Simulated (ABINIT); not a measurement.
# BaF2 (Frankdicksonite) (Fm-3m) in ABINIT: further runs

Aim: see how the results for BaF2 (Frankdicksonite) move with the level of theory and the settings. Levels: PBEsol, WC, PBE, LDA. Tasks: band structure, equation of state.

Program: ABINIT 10.8.3 (patched build). These are calculated values, not measurements. Logs are shortened: lines on timing, memory, paths and dates and some standing lists are left out, and cuts for length are marked. The log counts tension as positive stress, the text compression.

### Step 1. Starting point

The structure is cubic, space group Fm-3m (No. 225). Conventional cell: a = 6.200 Å, b = 6.200 Å, c = 6.200 Å, α = 90.00°, β = 90.00°, γ = 90.00°. Ba (site symmetry m-3m) is surrounded by 8 F at 2.68 Å. F (site symmetry -43m) is surrounded by 4 Ba at 2.68 Å.

### Step 2. Band structure, PBEsol

run.abi

```
# Datasets: ground state, then fixed potential
ndtset 2

# Pseudopotentials
pp_dirpath "./"
pseudos "Ba.GGA_PBE-JTH.xml, F.GGA_PBE-JTH.xml"

# Structure
acell 3*1.0
rprim
     0.0000000000     5.8582454726     5.8582454726
     5.8582454726     0.0000000000     5.8582454726
     5.8582454726     5.8582454726     0.0000000000
ntypat 2
znucl 56 9
natom 3
typat 1 2 2
xred
     0.0000000000     0.0000000000     0.0000000000
     0.7500000000     0.7500000000     0.7500000000
     0.2500000000     0.2500000000     0.2500000000

# Plane-wave basis
ecut 23.0
pawecutdg 45.0

# Exchange and correlation
ixc -116133

# Bands and occupations
occopt 3
tsmear 0.00183747

# SCF cycle
nstep 100

# Output
iomode 3
prtwf 0
prteig 0
prtebands 0
enunit 1
prtden1 1

# Dataset 1
kptopt1 1
ngkpt1 8 8 8
nshiftk1 1
shiftk1 0.0 0.0 0.0
nband1 16
tolvrs1 1.0e-9

# Dataset 2: bands along G-X-W-K-G-L-U-W-L-K
iscf2 -2
getden2 1
nband2 22
nbdbuf2 4
tolwfr2 1.0e-11
kptopt2 -9
ndivsm2 5
prteig2 1
prtvol2 -3
kptbounds2
     0.0000000000     0.0000000000     0.0000000000
     0.5000000000     0.0000000000     0.5000000000
     0.5000000000     0.2500000000     0.7500000000
     0.3750000000     0.3750000000     0.7500000000
     0.0000000000     0.0000000000     0.0000000000
     0.5000000000     0.5000000000     0.5000000000
     0.6250000000     0.2500000000     0.6250000000
     0.5000000000     0.2500000000     0.7500000000
     0.5000000000     0.5000000000     0.5000000000
     0.3750000000     0.3750000000     0.7500000000
```

Potentials or basis: JTH PAW PBE v2.0.

Run with:

```
> abinit run.abi > log 2>&1
```

run.abo:

```text
.Version 10.8.3 of ABINIT
 DATASET    1 : space group Fm -3 m (#225); Bravais cF (face-center cubic)
================================================================================
 Values of the parameters that define the memory need for DATASET  1.
     intxc =       0    ionmov =       0      iscf =      17    lmnmax =      18
     lnmax =       6     mgfft =      36  mpssoang =       3    mqgrid =    3001
     natom =       3  nloc_mem =       2    nspden =       1   nspinor =       1
    nsppol =       1      nsym =      48    n1xccc =       1    ntypat =       2
    occopt =       3   xclevel =       2
       mpw =        2148          nfft =       46656          nkpt =          29
 PAW method is used; the additional fine FFT grid is defined by:
   mgfftf=        54    nfftf =    157464
================================================================================
================================================================================

 DATASET    2 : space group Fm -3 m (#225); Bravais cF (face-center cubic)
================================================================================
 Values of the parameters that define the memory need for DATASET  2.
     intxc =       0    ionmov =       0      iscf =      -2    lmnmax =      18
     lnmax =       6     mgfft =      36  mpssoang =       3    mqgrid =    3001
     natom =       3  nloc_mem =       2    nspden =       1   nspinor =       1
    nsppol =       1      nsym =      48    n1xccc =       1    ntypat =       2
    occopt =       3   xclevel =       2
       mpw =        2150          nfft =       46656          nkpt =          87
 PAW method is used; the additional fine FFT grid is defined by:
   mgfftf=        54    nfftf =    157464
================================================================================
================================================================================

--------------------------------------------------------------------------------
------------- Echo of variables that govern the present computation ------------
--------------------------------------------------------------------------------
 -outvars: echo values of preprocessed input variables --------
            acell      1.0000000000E+00  1.0000000000E+00  1.0000000000E+00 Bohr
              amu      1.37327000E+02  1.89984032E+01
             ecut      2.30000000E+01 Hartree
           enunit           1
           getden1          0
           getden2          1
             iscf1         17
             iscf2         -2
              ixc     -116133
           jdtset        1    2
           kptopt1          1
           kptopt2         -9
         kptrlatt        8    0    0      0    8    0      0    0    8
[... 1019 lines left out ...]

 ----iterations are completed or convergence reached----

 Mean square residual over all n,k,spin=   37.863E-13; max=  99.712E-13
 reduced coordinates (array xred) for    3 atoms
       0.000000000000      0.000000000000      0.000000000000
       0.750000000000      0.750000000000      0.750000000000
       0.250000000000      0.250000000000      0.250000000000

 cartesian coordinates (angstrom) at end:
    1      0.00000000000000     0.00000000000000     0.00000000000000
    2      4.65007499680873     4.65007499680873     4.65007499680873
    3      1.55002499893624     1.55002499893624     1.55002499893624
 length scales=  1.000000000000  1.000000000000  1.000000000000 bohr
              =  0.529177210544  0.529177210544  0.529177210544 angstroms
 Eigenvalues (   eV  ) for nkpt=  87  k points:
 kpt#   1, nband= 22, wtk=  1.00000, kpt=  0.0000  0.0000  0.0000 (reduced coord)
 -24.86970  -20.62280  -20.57607   -9.69767   -9.69767   -9.69767   -3.33089   -3.33089
  -3.33089   -1.89000   -1.89000   -1.89000    4.83298    7.32099    7.32099    9.53677
   9.53677    9.53677   13.47380   13.47380   13.47380   18.19184
 kpt#   2, nband= 22, wtk=  1.00000, kpt=  0.0357  0.0000  0.0357 (reduced coord)
 -24.86638  -20.62442  -20.58049   -9.70318   -9.70318   -9.69586   -3.32099   -3.32099
  -3.31600   -1.91301   -1.88792   -1.88792    4.87405    7.30491    7.33491    9.50705
   9.54166    9.54166   13.46422   13.47862   13.47862   18.29873
 kpt#   3, nband= 22, wtk=  1.00000, kpt=  0.0714  0.0000  0.0714 (reduced coord)
 -24.85655  -20.62919  -20.59349   -9.71933   -9.71933   -9.69048   -3.29164   -3.29164
  -3.27179   -1.97979   -1.88200   -1.88200    4.99461    7.25781    7.37645    9.41945
   9.55632    9.55632   13.44626   13.49199   13.49199   18.60631
 kpt#   4, nband= 22, wtk=  1.00000, kpt=  0.1071  0.0000  0.1071 (reduced coord)
 -24.84062  -20.63688  -20.61457   -9.74511   -9.74511   -9.68169   -3.24389   -3.24389
  -3.19971   -2.08436   -1.87327   -1.87327    5.18623    7.18451    7.44490    9.27843
   9.58066    9.58066   13.44443   13.51056   13.51056   19.08055
 kpt#   5, nband= 22, wtk=  1.00000, kpt=  0.1429  0.0000  0.1429 (reduced coord)
[... 317 lines left out ...]
  -2.56179   -2.08482   -2.08357   -1.90903    5.99621    7.61706    7.72416    8.48391
   9.79371   11.03116   12.07045   14.56625   15.19752   16.79135
 kpt#  85, nband= 22, wtk=  1.00000, kpt=  0.4028  0.4028  0.6944 (reduced coord)
 -24.60047  -20.87040  -20.79975   -9.99332   -9.98491   -9.72964   -2.98711   -2.49746
  -2.48376   -2.11736   -2.05476   -1.92721    5.85366    7.60583    7.84616    8.54585
   9.81997   11.41459   12.20231   14.04601   15.12748   16.36722
 kpt#  86, nband= 22, wtk=  1.00000, kpt=  0.3889  0.3889  0.7222 (reduced coord)
 -24.59249  -20.88168  -20.80160  -10.01466  -10.00675   -9.70127   -3.05569   -2.41429
  -2.41311   -2.14807   -2.02698   -1.95526    5.74525    7.54705    7.97116    8.65715
   9.85202   11.70136   12.46983   13.46082   14.98379   15.96873
 kpt#  87, nband= 22, wtk=  1.00000, kpt=  0.3750  0.3750  0.7500 (reduced coord)
 -24.58776  -20.89416  -20.79670  -10.03146  -10.02459   -9.67450   -3.11063   -2.36191
  -2.35289   -2.16290   -2.00566   -1.98726    5.66931    7.47785    8.09098    8.78289
   9.88864   11.88941   12.80369   12.91576   14.72914   15.73614

== END DATASET(S) ==============================================================
================================================================================

 -outvars: echo values of variables after computation  --------
            acell      1.0000000000E+00  1.0000000000E+00  1.0000000000E+00 Bohr
           etotal1    -7.4728840272E+01
            fcart1     5.9848097592E-32 -5.9848097592E-32 -5.9848097592E-32
                       2.3939239037E-31  2.9924048796E-31  1.1969619518E-31
                      -2.9924048796E-31 -2.3939239037E-31 -5.9848097592E-32
            rprim      0.0000000000E+00  5.8582454726E+00  5.8582454726E+00
                       5.8582454726E+00  0.0000000000E+00  5.8582454726E+00
                       5.8582454726E+00  5.8582454726E+00  0.0000000000E+00
           strten1     3.0299158189E-05  3.0299158189E-05  3.0299158189E-05
                       0.0000000000E+00  0.0000000000E+00  0.0000000000E+00
           xangst      0.0000000000E+00  0.0000000000E+00  0.0000000000E+00
                       4.6500749968E+00  4.6500749968E+00  4.6500749968E+00
                       1.5500249989E+00  1.5500249989E+00  1.5500249989E+00
             xred      0.0000000000E+00  0.0000000000E+00  0.0000000000E+00
                       7.5000000000E-01  7.5000000000E-01  7.5000000000E-01
                       2.5000000000E-01  2.5000000000E-01  2.5000000000E-01
 Calculation completed.
```

Run time: 90 s. Hardware: 1 thread of Arm Neoverse V1, shared host; peak memory 0.18 GiB.

What came out:

- Free energy: -2033.4753 eV
- Pressure: -0.9 GPa
- Band gap on the k mesh: 6.64 eV, indirect (least direct gap 6.72 eV)
- Band gap along the path: 6.64 eV, indirect (least direct gap 6.72 eV)
- Valence electrons inside the program's atomic spheres: Ba 6.50; F 5.64

Levels at the corners of the path, in eV from the valence-band top:
```csv
point,band 9,band 10,band 11,band 12,band 13,band 14,band 15,band 16
Γ,-1.53,-0.09,-0.09,-0.09,6.64,9.13,9.13,11.34
X,-0.37,-0.34,-0.34,-0.14,7.19,8.91,10.66,11.92
W,-0.36,-0.36,-0.32,-0.19,7.49,9.76,9.79,9.79
K,-0.55,-0.36,-0.20,-0.18,7.47,9.28,9.90,10.59
Γ,-1.53,-0.09,-0.09,-0.09,6.64,9.13,9.13,11.34
L,-0.68,-0.36,-0.18,-0.18,9.01,9.13,9.13,9.67
U,-0.55,-0.36,-0.20,-0.18,7.47,9.28,9.90,10.59
W,-0.36,-0.36,-0.32,-0.19,7.49,9.76,9.79,9.79
L,-0.68,-0.36,-0.18,-0.18,9.01,9.13,9.13,9.67
K,-0.55,-0.36,-0.20,-0.18,7.47,9.28,9.90,10.59
```

Caveat: this set's barium file shifts pressures by 1.5 GPa and gaps by 0.1 eV against other sets; the PAW data sets were made with another functional, which shifts forces and pressure a little; spin-orbit coupling is left out, which moves the levels of the heavy elements. A hybrid or GW would open this gap; PBEsol tends to underestimate it.

### Step 3. Band structure, WC

run.abi, as its differences from that of step 2:

```diff
@@ -8,7 +8,7 @@
 # Structure
-acell 3*1.0
+acell 8.2848101991 8.2848101991 8.2848101991
 rprim
-     0.0000000000     5.8582454726     5.8582454726
-     5.8582454726     0.0000000000     5.8582454726
-     5.8582454726     5.8582454726     0.0000000000
+     0.0000000000     0.7071067812     0.7071067812
+     0.7071067812     0.0000000000     0.7071067812
+     0.7071067812     0.7071067812     0.0000000000
 ntypat 2
@@ -17,6 +17,6 @@
 typat 1 2 2
-xred
+xcart
      0.0000000000     0.0000000000     0.0000000000
-     0.7500000000     0.7500000000     0.7500000000
-     0.2500000000     0.2500000000     0.2500000000
+     8.7873682090     8.7873682090     8.7873682090
+     2.9291227363     2.9291227363     2.9291227363
 
@@ -27,3 +27,3 @@
 # Exchange and correlation
-ixc -116133
+ixc 23
 
@@ -31,3 +31,3 @@
 occopt 3
-tsmear 0.00183747
+tsmear 0.05 eV
 
@@ -41,3 +41,2 @@
 prtebands 0
-enunit 1
 prtden1 1
@@ -61,3 +60,2 @@
 prteig2 1
-prtvol2 -3
 kptbounds2
```

Potentials or basis: JTH PAW PBE v2.0.

Run with:

```
> abinit run.abi > log 2>&1
```

Run time: 83 s. Hardware: 1 thread of Arm Neoverse V1, shared host; peak memory 0.18 GiB.

Results (log left out):

- Free energy: -2036.2720 eV
- Pressure: -0.9 GPa
- Band gap on the k mesh: 6.80 eV, indirect (least direct gap 6.88 eV)
- Band gap along the path: 6.80 eV, indirect (least direct gap 6.88 eV)
- Valence electrons inside the program's atomic spheres: Ba 6.50; F 5.65

Levels at the corners of the path, in eV from the valence-band top:
```tsv
point	band 8	band 9	band 10	band 11	band 12	band 13	band 14	band 15	band 16	band 17
Γ	-1.52	-1.52	-0.08	-0.08	-0.08	6.80	9.16	9.16	11.35	11.35
X	-0.37	-0.37	-0.34	-0.34	-0.14	7.32	8.94	10.68	11.93	11.93
W	-0.62	-0.36	-0.36	-0.32	-0.19	7.63	9.81	9.82	9.82	11.95
K	-0.55	-0.55	-0.35	-0.20	-0.18	7.61	9.31	9.94	10.62	11.70
Γ	-1.52	-1.52	-0.08	-0.08	-0.08	6.80	9.16	9.16	11.35	11.35
L	-1.11	-0.68	-0.36	-0.17	-0.17	9.05	9.19	9.19	9.92	11.55
U	-0.55	-0.55	-0.35	-0.20	-0.18	7.61	9.31	9.94	10.62	11.70
W	-0.62	-0.36	-0.36	-0.32	-0.19	7.63	9.81	9.82	9.82	11.95
L	-1.11	-0.68	-0.36	-0.17	-0.17	9.05	9.19	9.19	9.92	11.55
K	-0.55	-0.55	-0.35	-0.20	-0.18	7.61	9.31	9.94	10.62	11.70
```

Caveat: this set's barium file shifts pressures by 1.5 GPa and gaps by 0.1 eV against other sets; the PAW data sets were made with another functional, which shifts forces and pressure a little; spin-orbit coupling is left out, which moves the levels of the heavy elements.

### Step 4. Band structure, PBE

run.abi, as its differences from that of step 3:

```diff
@@ -17,6 +17,6 @@
 typat 1 2 2
-xcart
+xred
      0.0000000000     0.0000000000     0.0000000000
-     8.7873682090     8.7873682090     8.7873682090
-     2.9291227363     2.9291227363     2.9291227363
+     0.7500000000     0.7500000000     0.7500000000
+     0.2500000000     0.2500000000     0.2500000000
 
@@ -27,3 +27,3 @@
 # Exchange and correlation
-ixc 23
+ixc 11
 
@@ -41,3 +41,7 @@
 prtebands 0
+enunit 1
 prtden1 1
+prtvha1 1
+prtvclmb1 1
+prtpot1 1
 
@@ -58,4 +62,5 @@
 kptopt2 -9
-ndivsm2 5
+ndivsm2 6
 prteig2 1
+prtvol2 -3
 kptbounds2
```

Potentials or basis: JTH PAW PBE v2.0.

Run with:

```
> abinit run.abi > log 2>&1
```

run.abo:

```text
.Version 10.8.3 of ABINIT
 DATASET    1 : space group Fm -3 m (#225); Bravais cF (face-center cubic)
================================================================================
 Values of the parameters that define the memory need for DATASET  1.
     intxc =       0    ionmov =       0      iscf =      17    lmnmax =      18
     lnmax =       6     mgfft =      36  mpssoang =       3    mqgrid =    3001
     natom =       3  nloc_mem =       2    nspden =       1   nspinor =       1
    nsppol =       1      nsym =      48    n1xccc =       1    ntypat =       2
    occopt =       3   xclevel =       2
       mpw =        2148          nfft =       46656          nkpt =          29
 PAW method is used; the additional fine FFT grid is defined by:
   mgfftf=        54    nfftf =    157464
================================================================================
================================================================================

 DATASET    2 : space group Fm -3 m (#225); Bravais cF (face-center cubic)
================================================================================
 Values of the parameters that define the memory need for DATASET  2.
     intxc =       0    ionmov =       0      iscf =      -2    lmnmax =      18
     lnmax =       6     mgfft =      36  mpssoang =       3    mqgrid =    3001
     natom =       3  nloc_mem =       2    nspden =       1   nspinor =       1
    nsppol =       1      nsym =      48    n1xccc =       1    ntypat =       2
    occopt =       3   xclevel =       2
       mpw =        2150          nfft =       46656          nkpt =         103
[... 1600 lines left out ...]
 -24.50600  -20.87247  -20.80303   -9.89795   -9.88921   -9.63276   -2.85600   -2.34625
  -2.33909   -2.00091   -1.92495   -1.81136    6.01938    7.80599    8.03446    8.76293
   9.99766   11.67875   12.47253   14.14675   15.35686   16.55594
 kpt# 102, nband= 22, wtk=  1.00000, kpt=  0.3875  0.3875  0.7250 (reduced coord)
 -24.49918  -20.88280  -20.80375   -9.91603   -9.90788   -9.60821   -2.91488   -2.28014
  -2.27340   -2.02768   -1.90053   -1.83696    5.92600    7.74980    8.14461    8.86587
  10.02659   11.93641   12.72380   13.61272   15.19838   16.23819
 kpt# 103, nband= 22, wtk=  1.00000, kpt=  0.3750  0.3750  0.7500 (reduced coord)
 -24.49508  -20.89365  -20.79939   -9.93044   -9.92329   -9.58500   -2.96263   -2.23517
  -2.22162   -2.04018   -1.88202   -1.86500    5.85871    7.68822    8.24998    8.97791
  10.05860   12.11277   13.01278   13.13192   14.95824   16.04692

== END DATASET(S) ==============================================================
================================================================================

 -outvars: echo values of variables after computation  --------
            acell      8.2848101991E+00  8.2848101991E+00  8.2848101991E+00 Bohr
           etotal1    -7.4868182484E+01
            fcart1    -0.0000000000E+00  1.1969619518E-31 -2.3939239036E-31
                       3.5908858555E-31 -2.3939239036E-31  1.1969619518E-31
                      -3.5908858555E-31  1.1969619518E-31  1.1969619518E-31
            rprim      0.0000000000E+00  7.0710678120E-01  7.0710678120E-01
                       7.0710678120E-01  0.0000000000E+00  7.0710678120E-01
                       7.0710678120E-01  7.0710678120E-01  0.0000000000E+00
           strten1    -7.0943006190E-05 -7.0943006190E-05 -7.0943006190E-05
                       0.0000000000E+00  0.0000000000E+00  0.0000000000E+00
           xangst      0.0000000000E+00  0.0000000000E+00  0.0000000000E+00
                       4.6500749969E+00  4.6500749969E+00  4.6500749969E+00
                       1.5500249990E+00  1.5500249990E+00  1.5500249990E+00
             xred      0.0000000000E+00  0.0000000000E+00  0.0000000000E+00
                       7.5000000000E-01  7.5000000000E-01  7.5000000000E-01
                       2.5000000000E-01  2.5000000000E-01  2.5000000000E-01
 Calculation completed.
```

It took 93 s on 1 thread of Arm Neoverse V1, shared host; peak memory 0.19 GiB.

What came out:

* Free energy: -2037.2670 eV
* Pressure: 2.1 GPa
* Band gap on the k mesh: 6.77 eV, indirect (least direct gap 6.85 eV)
* Band gap along the path: 6.77 eV, indirect (least direct gap 6.85 eV)
* Valence electrons inside the program's atomic spheres: Ba 6.51; F 5.66

Levels at the corners of the path, in eV from the valence-band top:
```tsv
point	band 10	band 11	band 12	band 13	band 14	band 15
Γ	-0.08	-0.08	-0.08	6.77	9.19	9.19
X	-0.34	-0.34	-0.13	7.26	9.01	10.68
W	-0.36	-0.31	-0.19	7.56	9.80	9.88
K	-0.35	-0.20	-0.18	7.55	9.37	9.94
Γ	-0.08	-0.08	-0.08	6.77	9.19	9.19
L	-0.36	-0.17	-0.17	9.11	9.19	9.19
U	-0.35	-0.20	-0.18	7.55	9.37	9.94
W	-0.36	-0.31	-0.19	7.56	9.80	9.88
L	-0.36	-0.17	-0.17	9.11	9.19	9.19
K	-0.35	-0.20	-0.18	7.55	9.37	9.94
```

Caveat: this set's barium file shifts pressures by 1.5 GPa and gaps by 0.1 eV against other sets; spin-orbit coupling is left out, which moves the levels of the heavy elements. PBE gaps usually lie below the measured ones, often by a third to a half.

(Continued in part 2 of 2.)
